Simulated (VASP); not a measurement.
Write the native input for VASP 6.6.1 that does the following.

```yaml
Task: single point
Functional: PBE
Dispersion: D3(BJ)
Potentials_or_basis: VASP PAW PBE potentials, release 64 (Mg, Pd)
Cutoff: 520 eV
k_mesh: 5 × 5 × 5
Occupations: methfessel-paxton, width 0.1 eV
Spin: no spin polarisation
Dipole_correction: no
Further_INCAR_settings: ALGO = Fast; EDIFF = 1e-06; NBANDS = 24
```

The structure of MgPd3 lies in POSCAR:

```
MgPd3
1.0
    3.9360329500      0.0000000000      0.0000000000
    0.0000000000      3.9360329500      0.0000000000
    0.0000000000      0.0000000000      3.9360329500
Mg Pd
1 3
Direct
    0.0000000000      0.0000000000      0.0000000000
    0.0000000000      0.5000000000      0.5000000000
    0.5000000000      0.5000000000      0.0000000000
    0.5000000000      0.0000000000      0.5000000000
```

The cell comes from a database or a generator and needn't be the stable form of this composition.

One way to write it, as run:

INCAR

```
SYSTEM = MgPd3
  PREC = Accurate
  ENCUT = 520
  EDIFF = 1E-6
  ISMEAR = 1
  SIGMA = 0.1
  LREAL = .False.
  LASPH = .True.
  NELM = 100
  ALGO = Fast
  ISIF = 2
  LWAVE = .False.
  LCHARG = .False.
  GGA = PE
  IVDW = 12
  NBANDS = 24
```

KPOINTS

```
Automatic mesh
0
Gamma
  5 5 5
  0 0 0
```

Potentials or basis: VASP PAW PBE potentials, release 64 (Mg, Pd).

Command:

```sh
$ cat potpaw_PBE.64/Mg/POTCAR potpaw_PBE.64/Pd/POTCAR > POTCAR
$ mpirun -np 1 vasp_std > vasp.out
```

Results of the run:

The pressure is -2.9 GPa and the band gap on the k mesh is none (metal or under the smearing width). The dispersion energy per atom is -0.583 eV.

Caveat: pairwise dispersion overbinds metals, which lowers pressure and volume.

Wall time 7.8 s on 1 thread of Intel(R) Xeon(R) 6975P-C (Granite Rapids), on a shared host, peak memory 0.17 GiB.
